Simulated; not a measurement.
## Settings compared: NbBr$_{4}$

Launch command:

```bash
dft run input.yaml --threads 1 --pin off --max-ram 2560MiB --backend cpu --events-out ev --progress --plain --runs-dir out
```

Input:

```yaml
crystal:
  lattice:
    - [0.0, 7.116486, 0.0]
    - [4.087583, -3.558243, 4.635075]
    - [4.445641, 3.558243, -4.635075]
  atoms:
    - { symbol: Nb, position: [0.2168, 0.0, 0.0] }
    - { symbol: Nb, position: [0.7832, 0.0, 0.0] }
    - { symbol: Br, position: [0.2175, 0.2574, 0.8224] }
    - { symbol: Br, position: [0.7825, 0.7426, 0.1776] }
    - { symbol: Br, position: [0.29182, 0.74746, 0.69362] }
    - { symbol: Br, position: [0.23798, 0.25254, 0.30638] }
    - { symbol: Br, position: [0.70818, 0.25254, 0.30638] }
    - { symbol: Br, position: [0.76202, 0.74746, 0.69362] }
    - { symbol: Br, position: [0.6951, 0.2212, 0.831] }
    - { symbol: Br, position: [0.3049, 0.7788, 0.169] }
  symmetry: { tolerance: 0.0003 }
kpoints:
  mp_grid: { grid: [3, 3, 3], shift: [0, 0, 0] }
magnetization:
  spin_polarized: false
scf:
  occupations: { method: methfessel_paxton, width: 0.0141 }
hamiltonian:
  pseudopotentials: { kind: paw }
  xc: pbe
basis:
  ecutwfc: 420
output:
  forces: true
  stress: true
  eigenvalues: true
  write_density: true
  write_potential: true
  elf: true
  volumetric_format: npy
```

Origin of the cell: a database entry, scaled a little.

Output of this run (shortened):

```
Pseudopotentials: kind: paw
Pseudopotential: Nb, paw, valence charge 13, recommended cutoff 420 eV (normal), Nb.paw
Pseudopotential: Br, paw, valence charge 7, recommended cutoff 420 eV (normal), Br.paw
Functional definition: PBE
  exchange = pbe_x(kappa = kappa, mu = beta*pi^2/3)
  correlation = pbe_c(beta = beta)
Crystal: 10 atoms, lattice volume = 281.472 Å³
Basis set: ecut = 420 eV, 5511 PW (Γ), exchange–correlation on 96×96×100 points (8 copies of the dense FFT grid, shifted against one another)
Bands: 51, of which v1, the nominal top of the filled ones, is band 41 counted from 1 (40 counted from 0)
Symmetry: 4 space group operations
Space group: C2/m (ITA 12), of the structure as read, at distance tolerance 2.0e-3 Å
k-points: 10 of 27
[… 4 lines left out …]
Initial density: superposition of atomic densities (neutral atoms: chi_scale 0, normalization atom), corrected by the library's trained network
Functional: x = pbe(κ = 0.804, μ = 0.219515), c = pbe(β = 0.066725)
SCF iter   1: F=—  HF=-31378.739238 eV  Δρ=2.78e-3  dr2=1.64e-2
SCF iter   2: F=—  HF=-31378.739620 eV  S|Δr|=    0.00e0  Δρ=1.52e-3  dr2=5.61e-3  defer=10
SCF iter   3: F=—  HF=-31378.740549 eV  S|Δr|=    0.00e0  Δρ=7.06e-4  dr2=2.01e-3  defer=10
SCF iter   4: F=—  HF=-31378.740600 eV  S|Δr|=    0.00e0  Δρ=1.34e-4  dr2=7.27e-5  defer=10
SCF iter   5: F=—  HF=-31378.740486 eV  S|Δr|=    0.00e0  Δρ=3.74e-5  dr2=6.82e-6  defer=10
SCF iter   6: F=—  HF=-31378.740490 eV  S|Δr|=    0.00e0  Δρ=9.57e-6  dr2=4.88e-7  defer=10
SCF iter   7: F=-31378.740490 eV  HF=-31378.740490 eV  S|Δr|=    0.00e0  Δρ=2.78e-6  dr2=5.17e-8
SCF 1 converged in 7 iterations: F = -31378.740490 eV  dr2 = 5.17e-8
SCF converged after 7 iterations
Stability not checked: this state was not tested for a lower state beside it, because cold or Methfessel-Paxton smearing, or corrected tetrahedra, fill the levels in a way that the test cannot read (fill_not_monotonic; […]
Free energy (F): -31378.740490 eV
Harris-Foulkes:  -31378.740490 eV  (|F-HF|=3.44e-8)
Internal energy: -31378.740490 eV  (E = F + TS)
E sigma→0 (E₀):  -31378.740490 eV
Fermi energy:    5.344392 eV
--- Per-component energies (eV) ---
  E_band       = -562.027194
  E_kinetic    = 1853.293360
  E_local      = -5082.217877  (includes V_loc(G=0)·N_el)
  E_nonlocal   = 800.885478
  E_hartree    = 1711.569776
  E_xc         = -2463.871169
  E_vxc        = -1250.343992  (∫ρ·V_xc dr)
  E_paw        = -24119.691187  (= ΣΔE_a)
  E_vpaw       = -306.788607  (= ΣTr[D̂ρ^β])
  E_aug_tail   = 0.000008  (compensation charges beyond the density's cutoff)
  E_ewald      = -4078.708879
  E_smearing   = -0.000000  (= −TS)
  Σ components = -31378.740490   (vs F -31378.740490, Δ=0.00e0)
--- Forces (eV/Å), atoms counted from 1 ---
  atom   1  Nb     0.000000    -0.024287    -0.000000
  atom   2  Nb    -0.000000     0.024287     0.000000
[… 3 lines left out …]
  atom   6  Br     0.512818    -0.403172    -0.086268
  atom   7  Br     0.512818     0.403172    -0.086268
  atom   8  Br    -0.512818     0.403172     0.086268
  atom   9  Br     0.084837     0.000000     0.111658
  atom  10  Br    -0.084837     0.000000    -0.111658
  max |Σ_I F_I| component: 5.55e-17 eV/Å
--- Stress (GPa, compression-positive) ---
        4.779187       0.000000      -0.205376
        0.000000       2.558963       0.000000
       -0.205376       0.000000       2.712930
  P = ⅓ Tr σ = 3.3504 GPa (33.504 kbar)
```

The same input was run again with these changes:

1. `hamiltonian.xc` pbe → lda; `scf.convergence.dr2_threshold` default → 1.0e-09
2. `kpoints.mp_grid.grid` [3, 3, 3] → [4, 4, 4]; `scf.eigensolver.kind` default → davidson
3. `scf.algorithm` default → density_mixing
4. `basis.ecutrho_ratio` default → 0; `scf.max_iter` default → 80

```csv
run,end,SCF iterations,P (GPa),max force component (eV/Å),moment (μB),ΔE(σ→0) (meV/atom)
base,converged,7,3.35,0.513,–,0
1,converged,10,-1.24,0.353,–,–
2,converged,7,3.34,0.515,–,-0.57
3,converged,7,3.35,0.513,–,0.00
4,input refused,0,–,–,–,–
```

Energies are compared only where functional, datasets, charge and starting cell are the same.

The base run ran for 9.4 s on 1 thread of Arm Neoverse V2 (shared host), peak memory 0.49 GiB, from the program's own first density.
